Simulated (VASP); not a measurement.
The system is BaO.

```xyz
4
Lattice="3.8186 0.0000 0.0000 -1.9093 3.3070 0.0000 0.0000 0.0000 6.6542" Properties=species:S:1:pos:R:3 pbc="T T T"
Ba    0.0000    2.2047    1.6635
Ba    1.9093    1.1023    4.9906
O     0.0000    0.0000    3.3271
O     0.0000    0.0000    0.0000
```

The cell comes from a database or a generator and needn't be the stable form of this composition.

| Quantity | Value |
| --- | --- |
| Program | VASP 6.6.1 |
| Task | relaxation of cell and atoms |
| Functional | RPBE |
| Potentials or basis | VASP PAW PBE potentials, release 64 (Ba_sv, O) |
| Cutoff | 600 eV |
| k mesh | 9 × 9 × 4 |
| Occupations | gaussian, width 0.02 eV |
| Spin | no spin polarisation |

At the start: pressure 3.8 GPa; volume 21.01 Å³/atom.

Question: How do energy, volume and symmetry change on relaxing?

Answer: Over 7 steps the energy falls by 13.8 meV/atom and the volume is 22.23 Å³/atom (+5.8 %); space group P6_3/mmc (No. 194, to 0.05 Å).

The path:
| step | energy change (eV) | largest force (eV/Å) | pressure (GPa) | volume (Å³) |
| --- | --- | --- | --- | --- |
| 1 | 0.0000 | 0.0000 | 3.79 | 84.03 |
| 2 | -0.0515 | 0.0000 | -0.83 | 90.22 |
| 3 | -0.0549 | 0.0000 | 0.01 | 88.91 |
| 4 | -0.0549 | 0.0000 | -0.07 | 89.01 |
| 5 | -0.0552 | 0.0000 | -0.06 | 89.03 |
| 6 | -0.0552 | 0.0000 | -0.06 | 89.03 |
| 7 | -0.0552 | 0.0000 | 0.01 | 88.93 |

Final structure:
```cif
data_structure
_symmetry_space_group_name_H-M 'P 1'
_symmetry_Int_Tables_number 1
_cell_length_a 3.8965
_cell_length_b 3.8965
_cell_length_c 6.7634
_cell_angle_alpha 90.000
_cell_angle_beta 90.000
_cell_angle_gamma 120.000
_cell_volume 88.93
loop_
_atom_site_label
_atom_site_type_symbol
_atom_site_fract_x
_atom_site_fract_y
_atom_site_fract_z
_atom_site_occupancy
Ba1 Ba 0.33333 0.66667 0.25000 1
Ba2 Ba 0.66667 0.33333 0.75000 1
O1 O 0.00000 0.00000 0.50000 1
O2 O 0.00000 0.00000 0.00000 1
```

Caveat: the PAW data sets were made with another functional, which shifts forces and pressure a little.

Cost: the RPBE cell relaxation behind this (4 atoms in its input) took 5.4 min on one MPI rank of Intel Xeon Platinum 8259CL (Skylake/Cascade Lake). Command: `mpirun -np 1 vasp_std > vasp.out`. The host was shared, so the time is rough.
